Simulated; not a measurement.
**How the functional moves the response of CaO (Fm-3m) (PBEsol, LDA and r²SCAN)**

```xyz
2
Lattice="0.0000 2.3836 2.3836 2.3836 0.0000 2.3836 2.3836 2.3836 0.0000" Properties=species:S:1:pos:R:3 pbc="T T T"
Ca    0.0000    0.0000    0.0000
O     2.3836    2.3836    2.3836
```

This cell (13.54 Å³ an atom) was relaxed by PAW under PBEsol, and each functional gets its own cell relaxed so. Quantity: Kohn-Sham band edges (generalised Kohn-Sham for r²SCAN; the gap between refined extrema, the direct gap on the fine mesh).

Runs: (1) PBEsol, all-electron LAPW, scalar-relativistic; k mesh 10×10×10, fixed occupations, basis error target 1 meV/atom. (2) LDA, all-electron LAPW, scalar-relativistic; k mesh 8×8×8, fixed occupations, basis error target 1 meV/atom. (3) r²SCAN, all-electron LAPW, scalar-relativistic; k mesh 8×8×8, fixed occupations, basis error target 1 meV/atom.

Under PBEsol: gap = 3.54 eV, least direct gap = 3.91 eV, electron conductivity mass = 0.546 mₑ, ε∞ without local fields (PAW) = 4.02.

Which way does LDA move the volume, and by how much?

a = 4.708 Å, 13.04 Å³ an atom: 3.7 % smaller.

What does LDA give for these quantities?

```json
{"quantity": "gap", "PBEsol": "3.54 eV", "LDA": "3.45 eV", "change": "-3 %"}
{"quantity": "least direct gap", "PBEsol": "3.91 eV", "LDA": "3.80 eV", "change": "-3 %"}
{"quantity": "electron conductivity mass", "PBEsol": "0.546 mₑ", "LDA": "0.529 mₑ", "change": "-3 %"}
{"quantity": "ε∞ without local fields (PAW)", "PBEsol": "4.02", "LDA": "4.09", "change": "+2 %"}
```

Which way does r²SCAN move the volume, and by how much?

a = 4.795 Å, 13.78 Å³ an atom: 1.8 % larger.

What does r²SCAN give for these quantities?

```csv
quantity,PBEsol,r²SCAN,change
gap,3.54 eV,4.20 eV,+19 %
least direct gap,3.91 eV,4.57 eV,+17 %
electron conductivity mass,0.546 mₑ,0.564 mₑ,+3 %
ε∞ without local fields (PAW),4.02,3.56,-11 %
```

Known limits: semilocal gaps are low, and light masses and ε∞ follow the gap.

Run times: 9 timed runs behind this (inputs of 2 atoms) needed 4.5 to 36 s of wall time each (median 15 s), on one thread of various Arm Neoverse and Intel Xeon processors. Among them: PBEsol band structure (2 runs), 13 to 27 s each; LDA band structure (2 runs), 15 to 33 s each; r2SCAN band structure (2 runs), 33 to 36 s each. Launch command: `dft run input.yaml --threads 1 --pin off --max-ram 3072MiB --backend cpu --events-out ev --progress --plain --runs-dir out`. This isn't a like-for-like benchmark. The hosts were shared with other jobs. The program was a development build.
